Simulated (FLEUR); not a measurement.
# Ag (Fm-3m) in FLEUR: notebook

One crystal, Ag, is run at these levels: LDA; tasks: equation of state.

Program: FLEUR MaX-R8.1 (later development tree). These are calculated values, not measurements. Logs are shortened: lines on timing, memory, paths and dates and some standing lists are left out, and cuts for length are marked.

## 1. The crystal as given

The structure is cubic, space group Fm-3m (No. 225). Conventional cell: a = 4.085 Å, b = 4.085 Å, c = 4.085 Å, α = 90.00°, β = 90.00°, γ = 90.00°. Ag (site symmetry m-3m) has 12 Ag at 2.89 Å as nearest neighbours.

## 2. Equation of state, LDA, 16.03 Å³/atom (volume scaled by 0.94)

inp.xml

```xml
<?xml version="1.0" encoding="UTF-8" standalone="no"?>
<fleurInput fleurInputVersion="0.39">
   <comment>
      Ag                                                                                                  
   </comment>
   <calculationSetup>
      <cutoffs Kmax="4.1" Gmax="12.7" GmaxXC="12.7" numbands="0"/>
      <scfLoop itmax="60" minDistance="0.00001" maxIterBroyd="15" imix="Anderson" alpha="0.05" precondParam="0.0" spinf="2.0" sdNocoIR="T"/>
      <coreElectrons ctail="T" frcor="F" kcrel="0" coretail_lmax="0"/>
      <xcFunctional name="vwn" relativisticCorrections="F"/>
      <magnetism jspins="1"/>
      <soc l_soc="F" theta="0.0" phi="0.0" spav="F"/>
      <expertModes spex="0" secvar="F"/>
      <geometryOptimization l_f="F" forcealpha="1.0" forcemix="BFGS" epsdisp="0.00001" epsforce="0.00001"/>
      <ldaU l_linMix="F" mixParam="0.05" spinf="1.0"/>
   </calculationSetup>
   <cell>
      <bzIntegration valenceElectrons="19.0" mode="hist" fermiSmearingEnergy="0.00183747">
         <kPointListSelection listName="default-1"/>
         <!-- k-points included here -->
         <xi:include xmlns:xi="http://www.w3.org/2001/XInclude" href="kpts.xml"> </xi:include>
      </bzIntegration>
      <!-- symmetry operations included here -->
      <xi:include xmlns:xi="http://www.w3.org/2001/XInclude" href="sym.xml"> </xi:include>
      <bulkLattice scale="0.9795861087">
         <bravaisMatrix>
            <row-1>    0.0000000000000000     3.8602380410266495     3.8602380410266495</row-1>
            <row-2>    3.8602380410266495     0.0000000000000000     3.8602380410266495</row-2>
            <row-3>    3.8602380410266495     3.8602380410266495     0.0000000000000000</row-3>
         </bravaisMatrix>
      </bulkLattice>
   </cell>
   <atomSpecies>
      <species name="Silver (Ag)" element="Ag" atomicNumber="47">
         <mtSphere radius="2.48" gridPoints="837" logIncrement="0.015"/>
         <atomicCutoffs lmax="10" lnonsphr="10"/>
         <electronConfig flipSpins="F">
            <coreConfig>(1s1/2) (2s1/2) (2p1/2) (2p3/2) (3s1/2) (3p1/2) (3p3/2) (3d3/2) (3d5/2)</coreConfig>
            <valenceConfig>(4s1/2) (4p1/2) (4p3/2) (5s1/2) (4d3/2) (4d5/2)</valenceConfig>
            <stateOccupation state="(5s1/2)" spinUp="0.500000" spinDown="0.500000"/>
         </electronConfig>
         <energyParameters s="5" p="5" d="4" f="4"/>
         <lo type="SCLO" l="0" n="4" eDeriv="0"/>
         <lo type="SCLO" l="1" n="4" eDeriv="0"/>
         <lo type="SCLO" l="1" n="4" eDeriv="1"/>
         <lo type="SCLO" l="2" n="4" eDeriv="2"/>
         <lo type="SCLO" l="3" n="4" eDeriv="2"/>
      </species>
   </atomSpecies>
   <atomGroups>
      <atomGroup species="Silver (Ag)">
         <relPos label="                   1">.0000000000 .0000000000 .0000000000</relPos>
         <force calculate="T" relaxXYZ="TTT"/>
      </atomGroup>
   </atomGroups>
   <output dos="F" band="F" slice="F">
      <checks vchk="F" cdinf="F"/>
      <bandDOS minEnergy="-.5*Htr" maxEnergy="0.5*Htr" sigma="0.015" storeEVData="T"/>
      <vacuumDOS vacdos="F" integ="F" star="F" nstars="0" locx1="0.0" locy1="0.0" locx2="0.0" locy2="0.0" nstm="0" tworkf="0.0"/>
      <unfoldingBand unfoldBand="F" supercellX="1" supercellY="1" supercellZ="1"/>
      <plotting iplot="0" polar="F">
         <plot TwoD="T" vec1="  1.0  0.0  0.0" vec2="  0.0  1.0  0.0" vec3="  0.0  0.0  1.0" zero="  0.0  0.0  0.0" file="plot"/>
      </plotting>
      <chargeDensitySlicing numkpt="0" minEigenval="0.0" maxEigenval="0.0" nnne="0" pallst="F"/>
      <specialOutput eonly="F"/>
      <moessbauerParams electricFieldGradient="T" isomerShift="T" coreHyperfine="T" valenceHyperfine="T"/>
      <magneticCircularDichroism mcd="F" energyLo="-10.0" energyUp="0.0"/>
   </output>
  <!-- We include the file relax.xml here to enable relaxations (see documentation) -->
  <xi:include xmlns:xi="http://www.w3.org/2001/XInclude" href="relax.xml"> <xi:fallback/> </xi:include>
</fleurInput>
```

Potentials or basis: all-electron, FLAPW.

Started as:

```sh
$ inpgen -f crystal.txt -profile fastHighL
$ # inp.xml edited to the form shown
$ fleur_MPI
```

What it wrote:

```text
Welcome to FLEUR        (www.flapw.de)
      MaX-Release 8.1          (www.max-centre.eu)

 ========== k-point set info ==========
 Selected k-point list: default-1
 k-point list type: mesh
 11 x 11 x 11
 Number of k points: 56

 ------------Calculation Setup---------------------------
 Number of MPI-tasks      :            1
 Number of PE/node        :            1
 Number of OMP-threads    :            1
 Most efficient MPI parallelization for:
           1           2           4           7           8          14          28          56
 Additional eigenvalue parallelization possible
 Number of basis functions:          172
 Approximate size of matrices (H+S) per k-point:         0.000 GB
 --------------------------------------------------------
 Iteration:     1   Distance:      12.85427796 me/bohr^3
 Iteration:     2   Distance:      10.94679461 me/bohr^3
 Iteration:     3   Distance:       4.05477291 me/bohr^3
 Iteration:     4   Distance:       2.79763533 me/bohr^3
 Iteration:     5   Distance:       1.35988971 me/bohr^3
 Iteration:     6   Distance:       0.12335743 me/bohr^3
 Iteration:     7   Distance:       0.16482462 me/bohr^3
 Iteration:     8   Distance:       0.00247355 me/bohr^3
 Iteration:     9   Distance:       0.00657087 me/bohr^3
 Iteration:    10   Distance:       0.00042762 me/bohr^3
 Iteration:    11   Distance:       0.00010367 me/bohr^3
 Iteration:    12   Distance:       0.00001331 me/bohr^3
 Iteration:    13   Distance:       0.00000009 me/bohr^3

 ********************************************************************
 Run finished successfully
 Stop message:
   all done
 ********************************************************************
```

out.xml (last iteration):

```text
<iteration numberForCurrentRun="   13" overallNumber="   13">
         <energyParameters units="Htr">
            <atomicEP atomType="1" spin="1" branch="5s" branchLowest="-3.01" branchHighest="1.60" value="0.2337094983"/>
            <atomicEP atomType="1" spin="1" branch="5p" branchLowest="-1.66" branchHighest="2.27" value="0.3796703788"/>
            <atomicEP atomType="1" spin="1" branch="4d" branchLowest="-12.71" branchHighest="0.34" value="0.1981722413"/>
            <atomicEP atomType="1" spin="1" branch="4f" branchLowest="-9.99" branchHighest="2.35" value="0.6852642514"/>
            <loAtomicEP atomType="1" spin="1" branch="4s" branchLowest="-24.60" branchHighest="-3.01" value="-3.0169503203"/>
            <loAtomicEP atomType="1" spin="1" branch="4p" branchLowest="-19.99" branchHighest="-1.66" value="-1.6825958470"/>
            <loAtomicEP atomType="1" spin="1" branch="4p" branchLowest="-19.99" branchHighest="-1.66" value="-1.6825958470"/>
            <loAtomicEP atomType="1" spin="1" branch="4d" branchLowest="-12.71" branchHighest="0.34" value="0.1915548468"/>
            <loAtomicEP atomType="1" spin="1" branch="4f" branchLowest="-9.99" branchHighest="2.35" value="0.6852661752"/>
         </energyParameters>
         <eigenvalues>
            <eigenvaluesAt spin="1" ikpt="1" k_x="0.00000000" k_y="0.00000000" k_z="0.00000000">
                      -3.0178193739       -1.6739686860       -1.6739686860       -1.6739686860        0.0531078319
                       0.1757315035        0.1757315035        0.1757315035        0.2191000367        0.2191000367
                       0.9469499038        1.0886516081        1.0886516081        1.0886516081        1.2878017339
            </eigenvaluesAt>
            <eigenvaluesAt spin="1" ikpt="2" k_x="0.00000000" k_y="0.00000000" k_z="0.09090909">
                      -3.0177499788       -1.6745912990       -1.6740609281       -1.6740609281        0.0630177376
                       0.1733648822        0.1785563600        0.1785563600        0.2180626848        0.2180626848
                       0.9491910648        1.0250622346        1.0949421429        1.0949421429        1.2687965828
            </eigenvaluesAt>
            <eigenvaluesAt spin="1" ikpt="3" k_x="0.00000000" k_y="0.00000000" k_z="0.18181818">
                      -3.0175647808       -1.6762606950       -1.6743104500       -1.6743104500        0.0889273373
                       0.1712802669        0.1836314648        0.1836314648        0.2183480890        0.2183480890
                       0.8799948982        0.9830733474        1.1067725253        1.1067725253        1.2163790104
            </eigenvaluesAt>
            <eigenvaluesAt spin="1" ikpt="4" k_x="0.00000000" k_y="0.00000000" k_z="0.27272727">
                      -3.0173213076       -1.6784390230       -1.6746366683       -1.6746366683        0.1110396547
                       0.1833254095        0.1833254095        0.1915859626        0.2270896409        0.2270896409
                       0.7516032390        0.9676505425        1.0991154534        1.0991154534        1.2225687989
            </eigenvaluesAt>
         </eigenvalues>
         <bandgap value="0.2017201131" units="eV"/>
         <sumValenceSingleParticleEnergies value="-13.9635079476" units="Htr"/>
         <FermiEnergy value="0.3655521958" units="Htr"/>
         <valenceDensity>
            <mtCharges spin="1">
               <mtCharge atomType="1" total="17.7706433" s="2.4056267" p="6.2943175" d="9.0379008" f="0.0249634"/>
            </mtCharges>
            <spinDependentCharge spin="1" total="19.0000000" interstitial="1.2293567" mtSpheres="17.7706433"/>
            <totalCharge value="19.0000000000"/>
         </valenceDensity>
         <coreStates atomType="     1" atomicNumber=" 47" spin="1" kinEnergy="   5358.4837595531" eigValSum="  -3161.2318304721" lostElectrons=" 0.000000">
            <state n="1" l="0" j="0.5" energy="-928.7127407139" weight="1.0000000000"/>
            <state n="2" l="0" j="0.5" energy="-136.3429416921" weight="1.0000000000"/>
            <state n="2" l="1" j="0.5" energy="-126.7463975393" weight="1.0000000000"/>
            <state n="2" l="1" j="1.5" energy="-120.3129140631" weight="2.0000000000"/>
            <state n="3" l="0" j="0.5" energy="-24.5957662380" weight="1.0000000000"/>
            <state n="3" l="1" j="0.5" energy="-20.7738369853" weight="1.0000000000"/>
            <state n="3" l="1" j="1.5" energy="-19.6382237251" weight="2.0000000000"/>
            <state n="3" l="2" j="1.5" energy="-12.8457715566" weight="2.0000000000"/>
            <state n="3" l="2" j="2.5" energy="-12.6168044593" weight="3.0000000000"/>
         </coreStates>
         <allElectronCharges>
            <spinDependentCharge spin="1" total="47.0000000" interstitial="1.2293567" mtSpheres="45.7706433"/>
            <totalCharge value="46.9999999995"/>
         </allElectronCharges>
         <moessbauerParams unitsHFF="kG" unitsIS="e/bohr^3" unitsEFG="Htr/bohr^2">
            <coreIsomerShift atomType="1" isTotal="146839.51205">
               <shell n="1" l="0" isomerShift="128929.95617"/>
               <shell n="2" l="0" isomerShift="14754.28113"/>
               <shell n="2" l="1" isomerShift="308.73992"/>
               <shell n="3" l="0" isomerShift="2784.03258"/>
               <shell n="3" l="1" isomerShift="62.50224"/>
               <shell n="3" l="2" isomerShift="0.00001"/>
            </coreIsomerShift>
            <isomerShift atomType="1" nucleusRadius="0.0001124" averageDensity="147394.71861"/>
            <electricFieldGradient atomType="1" VXX="0.00000" VYY="0.00000" VZZ="0.00000" asymParam="0.00000">
            </electricFieldGradient>
         </moessbauerParams>
         <totalEnergy                                    value="    -5312.4640230924" units="Htr">
            <sumOfEigenvalues                            value="    -3175.1953384196">
               <coreElectrons value="-3161.2318304721"/>
               <valenceElectrons value="-13.9635079476"/>
            </sumOfEigenvalues>
            <densityCoulombPotentialIntegral value="-8540.9575906589"/>
            <densityEffectivePotentialIntegral value="-8732.6762202187"/>
            <chargeDenXCDenIntegral value="-144.5981365660"/>
            <FockExchangeEnergyValence value="0.0000000000"/>
            <FockExchangeEnergyCore value="0.0000000000"/>
            <atomTypeDependentContributions atomType="1">
               <electronNucleiInteractionDifferentMTs value="6434.5416344799"/>
               <MadelungTerm value="-20.3263385161"/>
            </atomTypeDependentContributions>
            <tkbTimesEntropy value="0.0000718996"/>
            <freeEnergy value="-5312.4640949920"/>
            <extrapolationTo0K value="-5312.4640590422"/>
         </totalEnergy>
         <densityConvergence units="me/bohr^3">
            <chargeDensity spin="1" distance="0.0000000873"/>
         </densityConvergence>
      </iteration>
```

Run time: 9.9 s. Hardware: 1 thread of Arm Neoverse V1, shared host; peak memory 0.05 GiB.

What came out:

```yaml
Free_energy: -144559.5124 eV
Band_gap_on_the_k_mesh: none (metal or under the smearing width)
Valence_electrons_inside_the_program's_atomic_spheres: Ag 17.77 (radii Ag 2.48 bohr)
```

## 3. Equation of state, LDA, 16.37 Å³/atom (volume scaled by 0.96)

Changes to inp.xml since step 2:

```diff
@@ -24,3 +24,3 @@
       <xi:include xmlns:xi="http://www.w3.org/2001/XInclude" href="sym.xml"> </xi:include>
-      <bulkLattice scale="0.9795861087">
+      <bulkLattice scale="0.9864848297">
          <bravaisMatrix>
```

Potentials or basis: all-electron, FLAPW.

Started as:

```sh
$ inpgen -f crystal.txt -profile fastHighL
$ # inp.xml edited to the form shown
$ fleur_MPI
```

Run time: 9.9 s. Hardware: 1 thread of Arm Neoverse V1, shared host; peak memory 0.05 GiB.

Results (log left out):

```
Free energy                                           : -144559.5083 eV
Band gap on the k mesh                                : none (metal or under the smearing width)
Valence electrons inside the program's atomic spheres : Ag 17.75 (radii Ag 2.48 bohr)
```

## 4. Equation of state, LDA, 17.05 Å³/atom

Changes to inp.xml since step 3:

```diff
@@ -24,3 +24,3 @@
       <xi:include xmlns:xi="http://www.w3.org/2001/XInclude" href="sym.xml"> </xi:include>
-      <bulkLattice scale="0.9864848297">
+      <bulkLattice scale="1.0000000000">
          <bravaisMatrix>
```

Started as:

```sh
$ inpgen -f crystal.txt -profile fastHighL
$ # inp.xml edited to the form shown
$ fleur_MPI
```

Run time: 11 s. Hardware: 1 thread of Arm Neoverse V1, shared host; peak memory 0.05 GiB.

Results (log left out):

* Free energy: -144559.4845 eV
* Band gap on the k mesh: none (metal or under the smearing width)
* Valence electrons inside the program's atomic spheres: Ag 17.70 (radii Ag 2.48 bohr)

## 5. Equation of state, LDA, 17.73 Å³/atom (volume scaled by 1.04)

Changes to inp.xml since step 4:

```diff
@@ -24,3 +24,3 @@
       <xi:include xmlns:xi="http://www.w3.org/2001/XInclude" href="sym.xml"> </xi:include>
-      <bulkLattice scale="1.0000000000">
+      <bulkLattice scale="1.0131594038">
          <bravaisMatrix>
```

Started as:

```sh
$ inpgen -f crystal.txt -profile fastHighL
$ # inp.xml edited to the form shown
$ fleur_MPI
```

Wall time 11 s (1 thread of Arm Neoverse V1, shared host); peak memory 0.05 GiB.

Results (log left out):

```yaml
Free_energy: -144559.4446 eV
Band_gap_on_the_k_mesh: none (metal or under the smearing width)
Valence_electrons_inside_the_program's_atomic_spheres: Ag 17.67 (radii Ag 2.48 bohr)
```

## 6. Equation of state, LDA, 18.07 Å³/atom (volume scaled by 1.06)

Changes to inp.xml since step 5:

```diff
@@ -24,3 +24,3 @@
       <xi:include xmlns:xi="http://www.w3.org/2001/XInclude" href="sym.xml"> </xi:include>
-      <bulkLattice scale="1.0131594038">
+      <bulkLattice scale="1.0196128224">
          <bravaisMatrix>
```

Potentials or basis: all-electron, FLAPW.

Started as:

```sh
$ inpgen -f crystal.txt -profile fastHighL
$ # inp.xml edited to the form shown
$ fleur_MPI
```

Wall time 11 s (1 thread of Arm Neoverse V1, shared host); peak memory 0.05 GiB.

Results (log left out):

| Quantity | Value |
| --- | --- |
| Free energy | -144559.4200 eV |
| Band gap on the k mesh | none (metal or under the smearing width) |
| Valence electrons inside the program's atomic spheres | Ag 17.65 (radii Ag 2.48 bohr) |

## 7. Equation of state, LDA

No new run: the results of the series are fitted here.

Results:

```yaml
Equilibrium_volume: "15.97 Å³/atom (rough: see the caveat)"
Bulk_modulus: 144 GPa (rough)
```

Energy against volume, from the lowest point:
| volume (Å³/atom) | energy (meV/atom) |
| --- | --- |
| 16.025 | 0.00 |
| 16.366 | 4.07 |
| 17.048 | 27.89 |
| 17.730 | 67.80 |
| 18.071 | 92.37 |

Caveat: the minimum lies near or beyond the end of the volumes run.
